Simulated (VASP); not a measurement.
# SrH2O2 (Pnma) in VASP: further runs

The runs below take SrH2O2 through electric field gradients, with PBE, r2SCAN.

Everything below comes from runs of VASP 6.6.1. Logs are shortened: lines on timing, memory, paths and dates and some standing lists are left out, and cuts for length are marked.

## Step 1: The structure

Symmetry: Pnma, No. 62, orthorhombic system. The conventional cell has a = 9.838 Å, b = 3.913 Å, c = 6.011 Å, α = 90.00°, β = 90.00°, γ = 90.00°. Sr (site symmetry m) is surrounded by 4 H at 2.49 to 2.86 Å and 7 O at 2.53 to 2.73 Å. Around H (site symmetry m) lie 1 O at 0.97 Å. H (site symmetry m) is surrounded by 1 O at 0.98 Å. O (site symmetry m) has 1 H at 0.97 Å as nearest neighbours. Around O (site symmetry m) lie 1 H at 0.98 Å.

The cell comes from a database or a generator and needn't be the stable form of this composition.

## Step 2: Electric field gradients, PBE

INCAR reads:

```
PREC = Accurate
ENCUT = 520
EDIFF = 1E-8
ISMEAR = -1
SIGMA = 0.02
LREAL = Auto
LASPH = T
NELM = 60
ALGO = Normal
ISIF = 2
LWAVE = F
LCHARG = F
GGA = PE
LEFG = T
NBANDS = 64
```

KPOINTS reads:

```
regular mesh
0
Gamma
  2 5 4
```

POSCAR reads:

```
SrH2O2
1.0
    9.8383944900      0.0000000000      0.0000000000
    0.0000000000      3.9129556800      0.0000000000
    0.0000000000      0.0000000000      6.0105667700
Sr H O
4 8 8
Direct
    0.3404774400      0.7500000000      0.6024255800
    0.6595225600      0.2500000000      0.3975744200
    0.1595225600      0.2500000000      0.1024255800
    0.8404774400      0.7500000000      0.8975744200
    0.0264680400      0.7500000000      0.3712567000
    0.9735319600      0.2500000000      0.6287433000
    0.4735319600      0.2500000000      0.8712567000
    0.5264680400      0.7500000000      0.1287433000
    0.4079263200      0.2500000000      0.1849316900
    0.5920736800      0.7500000000      0.8150683100
    0.0920736800      0.7500000000      0.6849316900
    0.9079263200      0.2500000000      0.3150683100
    0.6248086700      0.7500000000      0.1269216400
    0.3751913300      0.2500000000      0.8730783600
    0.8751913300      0.2500000000      0.6269216400
    0.1248086700      0.7500000000      0.3730783600
    0.3936538900      0.2500000000      0.3457250600
    0.6063461100      0.7500000000      0.6542749400
    0.1063461100      0.7500000000      0.8457250600
    0.8936538900      0.2500000000      0.1542749400
```

Potentials or basis: VASP PAW PBE potentials, release 64 (Sr_sv, H, O).

The run is started by

```sh
$ cat potpaw_PBE.64/Sr_sv/POTCAR potpaw_PBE.64/H/POTCAR potpaw_PBE.64/O/POTCAR > POTCAR
$ mpirun -np 1 vasp_std > vasp.out
```

OUTCAR:

```text
PREC = Accurate
   ENCUT = 520
   EDIFF = 1E-8
   ISMEAR = -1
   LREAL = Auto
   LASPH = T
   NELM = 60
   ISIF = 2
   GGA = PE

 ion  position               nearest neighbor table
   1  0.340  0.750  0.602-  11 2.49  16 2.53  17 2.55  17 2.55  14 2.57  14 2.57  18 2.63  19 2.73
                            10 2.79   7 2.86   7 2.86   2 3.90   2 3.90   3 4.00   3 4.00   3 4.00
   2  0.660  0.250  0.398-  12 2.49  15 2.53  18 2.55  18 2.55  13 2.57  13 2.57  17 2.63  20 2.73
                             9 2.79   8 2.86   8 2.86   1 3.90   1 3.90   4 4.00   4 4.00   4 4.00
   3  0.160  0.250  0.102-   9 2.49  14 2.53  19 2.55  19 2.55  16 2.57  16 2.57  20 2.63  17 2.73
                            12 2.79   5 2.86   5 2.86   4 3.90   4 3.90   1 4.00   1 4.00   1 4.00
   4  0.840  0.750  0.898-  10 2.49  13 2.53  20 2.55  20 2.55  15 2.57  15 2.57  19 2.63  18 2.73
                            11 2.79   6 2.86   6 2.86   3 3.90   3 3.90   2 4.00   2 4.00   2 4.00
   5  0.026  0.750  0.371-  16 0.97   3 2.86   3 2.86
   6  0.974  0.250  0.629-  15 0.97   4 2.86   4 2.86
   7  0.474  0.250  0.871-  14 0.97   1 2.86   1 2.86
   8  0.526  0.750  0.129-  13 0.97   2 2.86   2 2.86
   9  0.408  0.250  0.185-  17 0.98   3 2.49   2 2.79
  10  0.592  0.750  0.815-  18 0.98   4 2.49   1 2.79
  11  0.092  0.750  0.685-  19 0.98   1 2.49   4 2.79
  12  0.908  0.250  0.315-  20 0.98   2 2.49   3 2.79
  13  0.625  0.750  0.127-   8 0.97   4 2.53   2 2.57   2 2.57
  14  0.375  0.250  0.873-   7 0.97   3 2.53   1 2.57   1 2.57
  15  0.875  0.250  0.627-   6 0.97   2 2.53   4 2.57   4 2.57
  16  0.125  0.750  0.373-   5 0.97   1 2.53   3 2.57   3 2.57
  17  0.394  0.250  0.346-   9 0.98   1 2.55   1 2.55   2 2.63   3 2.73
  18  0.606  0.750  0.654-  10 0.98   2 2.55   2 2.55   1 2.63   4 2.73
  19  0.106  0.750  0.846-  11 0.98   3 2.55   3 2.55   4 2.63   1 2.73
  20  0.894  0.250  0.154-  12 0.98   4 2.55   4 2.55   3 2.63   2 2.73

  LATTYP: Found a simple orthorhombic cell.
 ALAT       =     3.9129556800
 B/A-ratio  =     1.5360681954
 C/A-ratio  =     2.5143127841

  Lattice vectors:

 A1 = (   0.0000000000,   3.9129556800,   0.0000000000)
 A2 = (   0.0000000000,   0.0000000000,   6.0105667700)
 A3 = (   9.8383944900,   0.0000000000,   0.0000000000)

Analysis of symmetry for initial positions (statically):
=====================================================================
 Subroutine PRICEL returns:
 Original cell was already a primitive cell.

 Routine SETGRP: Setting up the symmetry group for a
 simple orthorhombic supercell.

 Subroutine GETGRP returns: Found  8 space group operations
 (whereof  2 operations were pure point group operations)
 out of a pool of  8 trial point group operations.

The static configuration has the point symmetry S_2 .
 The point group associated with its full space group is D_2h.

Analysis of symmetry for dynamics (positions and initial velocities):
=====================================================================
 Subroutine PRICEL returns:
 Original cell was already a primitive cell.

 Routine SETGRP: Setting up the symmetry group for a
 simple orthorhombic supercell.

 Subroutine GETGRP returns: Found  8 space group operations
 (whereof  2 operations were pure point group operations)
 out of a pool of  8 trial point group operations.

The dynamic configuration has the point symmetry S_2 .
 The point group associated with its full space group is D_2h.

 Subroutine INISYM returns: Found  8 space group operations
 (whereof  2 operations are pure point group operations),
 and found     1 'primitive' translations

----------------------------------------------------------------------------------------

                                     Primitive cell

  volume of cell :     231.3900

  direct lattice vectors                    reciprocal lattice vectors
     9.838394490  0.000000000  0.000000000     0.101642600  0.000000000  0.000000000
     0.000000000  3.912955680  0.000000000     0.000000000  0.255561290  0.000000000
     0.000000000  0.000000000  6.010566770     0.000000000  0.000000000  0.166373661

  length of vectors
     9.838394490  3.912955680  6.010566770     0.101642600  0.255561290  0.166373661

  position of ions in fractional coordinates (direct lattice)
[... 121 lines left out ...]
   EMIN   =  10.00;   EMAX   =-10.00  energy-range for DOS
   EFERMI =   0.00;   METHOD = LEGACY
   ISMEAR =    -1;   SIGMA  =   0.02  broadening in eV -4-tet -1-fermi 0-gaus
   EFERMI_NEDOS =   21; number of points for ismear=-14 and -15
   IALGO  =     38    algorithm
   IMIX   =      4    mixing-type and parameters
     AMIX     =   0.40;   BMIX     =  1.00
     AMIX_MAG =   1.60;   BMIX_MAG =  1.00
  volume/ion in A,a.u.               =      11.57        78.07
  Fermi-wavevector in a.u.,A,eV,Ry     =   1.221004  2.307363 20.284252  1.490850
  Thomas-Fermi vector in A             =   2.356201
   LORBIT       =      0    0 simple, 1 ext, 2 COOP (PROOUT), +10 PAW based schemes
   GGA     = PE    functional components
   LHFCALC =     F    Hartree Fock is set to
   AEXX    =    0.0000 exact exchange contribution
   IVDW    =     0    specifies the selected vdW correction
   LEPSILON=     F    determine dielectric tensor
   LRPA    =     F    only Hartree local field effects (RPA)
 non-spin polarized calculation
  energy-cutoff  :      520.00
  volume of cell :      231.39
 maximum number of plane-waves:      6261
 NGX is ok and might be reduce to    80
   NGX = 37   NGY = 15   NGZ = 23

 number of electron      95.9999997 magnetization

 Free energy of the ion-electron system (eV)
  ---------------------------------------------------
  ext. energy  EPLUGINS =         0.00000000
  ---------------------------------------------------
  free energy    TOTEN  =      -110.02870300 eV

  energy without entropy =     -110.02870300  energy(sigma->0) =     -110.02870300

 E-fermi :   0.2272     XC(G=0):  -9.1176

 val. band max:       -0.2046930507   @ k =   0.0000   0.0000   0.5000
 cond. band min:       4.0112072143   @ k =   0.0000   0.0000   0.0000
 fundamental gap:      4.2159002650
 Fermi energy:         0.2271921446

 k-point     1 :       0.0000    0.0000    0.0000
  band No.  band energies     occupation
      1     -31.9758      2.00000
      2     -31.9526      2.00000
      3     -31.9403      2.00000
      4     -31.9204      2.00000
      5     -17.8699      2.00000
      6     -17.6662      2.00000
[... 1123 lines left out ...]
     59       8.3140      0.00000
     60       8.3140      0.00000
 [bands above 60 left out]

------------------------ aborting loop because EDIFF is reached ----------------------------------------

  FORCE on cell =-STRESS in cart. coord.  units (eV):
  Direction    XX          YY          ZZ          XY          YZ          ZX
  --------------------------------------------------------------------------------------
  -------------------------------------------------------------------------------------
  Total        4.0991411      2.5324188      4.1111467      0.0000000      0.0000000      0.0000000
  in kB       28.3830370     17.5348283     28.4661651      0.0000000      0.0000000      0.0000000
  external PRESSURE =      24.7946768 kB  Pullay stress =       0.0000000 kB

 VOLUME and BASIS-vectors are now :
 -----------------------------------------------------------------------------
  energy-cutoff  :      520.00
  volume of cell :      231.39
      direct lattice vectors                 reciprocal lattice vectors
     9.838394490  0.000000000  0.000000000     0.101642600  0.000000000  0.000000000
     0.000000000  3.912955680  0.000000000     0.000000000  0.255561290  0.000000000
     0.000000000  0.000000000  6.010566770     0.000000000  0.000000000  0.166373661

 POSITION                                       TOTAL-FORCE (eV/Angst)
 -----------------------------------------------------------------------------------
      3.34975      2.93472      3.62092        -0.010712     -0.000000     -0.011323
      6.48864      0.97824      2.38965         0.010712     -0.000000      0.011323
      1.56945      0.97824      0.61564         0.010712     -0.000000     -0.011323
      8.26895      2.93472      5.39493        -0.010712     -0.000000      0.011323
      0.26040      2.93472      2.23146        -0.334106      0.000000      0.012402
      9.57799      0.97824      3.77910         0.334106     -0.000000     -0.012402
[... 12 lines left out ...]
      1.04627      2.93472      5.08329         0.049029      0.000000      0.406072
      8.79212      0.97824      0.92728        -0.049029     -0.000000     -0.406072
 -----------------------------------------------------------------------------------
    total drift:                                0.000000      0.000000      0.000000

  FREE ENERGIE OF THE ION-ELECTRON SYSTEM (eV)
  ---------------------------------------------------
  free  energy   TOTEN  =      -110.0287029976 eV

  energy  without entropy=     -110.0287029975  energy(sigma->0) =     -110.02870300

 Electric field gradients (V/A^2)
---------------------------------------------------------------------
 ion       V_xx      V_yy      V_zz      V_xy      V_xz      V_yz
---------------------------------------------------------------------
   1      15.918   -14.082    -1.836    -0.000   -10.862    -0.000
   2      15.918   -14.082    -1.836    -0.000   -10.862    -0.000
   3      15.918   -14.082    -1.836    -0.000    10.862    -0.000
   4      15.918   -14.082    -1.836    -0.000    10.862     0.000
   5      44.744   -22.620   -22.124     0.000     0.704    -0.000
   6      44.744   -22.620   -22.124     0.000     0.704     0.000
[... 12 lines left out ...]
  19     -49.224   -56.511   105.735     0.000    24.889     0.000
  20     -49.224   -56.511   105.735    -0.000    24.889    -0.000
---------------------------------------------------------------------

 Electric field gradients after diagonalization (V/A^2)
 (convention: |V_zz| > |V_xx| > |V_yy|)
----------------------------------------------------------------------
 ion       V_xx      V_yy      V_zz     asymmetry (V_yy - V_xx)/ V_zz
----------------------------------------------------------------------
   1     -14.082    -6.987    21.069       0.337
   2     -14.082    -6.987    21.069       0.337
   3     -14.082    -6.987    21.069       0.337
   4     -14.082    -6.987    21.069       0.337
   5     -22.620   -22.131    44.752       0.011
   6     -22.620   -22.131    44.752       0.011
[... 12 lines left out ...]
  19     -56.511   -53.124   109.634       0.031
  20     -56.511   -53.124   109.634       0.031
----------------------------------------------------------------------

           NMR quadrupolar parameters

 Cq : quadrupolar parameter    Cq=e*Q*V_zz/h
 eta: asymmetry parameters     (V_yy - V_xx)/ V_zz
 Q  : nuclear electric quadrupole moment in mb (millibarn)
----------------------------------------------------------------------
 ion       Cq(MHz)       eta       Q (mb)
----------------------------------------------------------------------
   1       0.051       0.337       1.000
   2       0.051       0.337       1.000
   3       0.051       0.337       1.000
   4       0.051       0.337       1.000
   5       0.108       0.011       1.000
   6       0.108       0.011       1.000
[... 12 lines left out ...]
  19       0.265       0.031       1.000
  20       0.265       0.031       1.000
----------------------------------------------------------------------
```

It took 7.9 min on 1 thread of Intel Xeon Platinum 8488C (Sapphire Rapids), shared host; peak memory 0.43 GiB.

What came out:

| Item | Value |
| --- | --- |
| Free energy | -110.0287 eV |
| Pressure | 2.5 GPa |
| Largest force | 0.414 eV/Å |
| Band gap on the k mesh | 4.22 eV, indirect (least direct gap 4.39 eV) |

Forces in eV/Å, atoms in the order of the input:
```
Sr  -0.011  0.000 -0.011
Sr   0.011  0.000  0.011
Sr   0.011  0.000 -0.011
Sr  -0.011  0.000  0.011
H   -0.334  0.000  0.012
H    0.334  0.000 -0.012
H    0.334  0.000  0.012
H   -0.334  0.000 -0.012
H    0.045  0.000 -0.411
H   -0.045  0.000  0.411
H   -0.045  0.000 -0.411
H    0.045  0.000  0.411
O    0.329  0.000 -0.011
O   -0.329  0.000  0.011
O   -0.329  0.000 -0.011
O    0.329  0.000  0.011
O   -0.049  0.000  0.406
O    0.049  0.000 -0.406
O    0.049  0.000  0.406
O   -0.049  0.000 -0.406
```

Levels at points of the mesh, in eV from the valence-band top:
```tsv
k point	band 46	band 47	band 48	band 49	band 50	band 51
(0.00, 0.00, 0.00)	-0.35	-0.26	-0.17	4.22	5.73	5.74
(0.50, 0.00, 0.00)	-0.39	-0.22	-0.22	4.89	4.89	6.03
(0.00, 0.00, 0.50)	-0.39	0.00	0.00	5.66	5.66	6.58
(0.50, 0.00, 0.50)	-0.38	-0.01	-0.01	5.78	5.78	6.52
```

Electric field gradients, principal values (V/Å²):
```csv
atom,Vxx,Vyy,Vzz
1 Sr,-6.987,-14.082,21.069
2 Sr,-6.987,-14.082,21.069
3 Sr,-6.987,-14.082,21.069
4 Sr,-6.987,-14.082,21.069
5 H,-22.131,-22.620,44.752
6 H,-22.131,-22.620,44.752
7 H,-22.131,-22.620,44.752
8 H,-22.131,-22.620,44.752
9 H,-17.878,-20.338,38.216
10 H,-17.878,-20.338,38.216
11 H,-17.878,-20.338,38.216
12 H,-17.878,-20.338,38.216
13 O,-59.561,-69.798,129.359
14 O,-59.561,-69.798,129.359
15 O,-59.561,-69.798,129.359
16 O,-59.561,-69.798,129.359
17 O,-53.124,-56.511,109.634
18 O,-53.124,-56.511,109.634
19 O,-53.124,-56.511,109.634
20 O,-53.124,-56.511,109.634
```

Caveat: an odd mesh through Γ misses points on the zone boundary, where band edges often lie.

(Continued in part 2 of 2.)
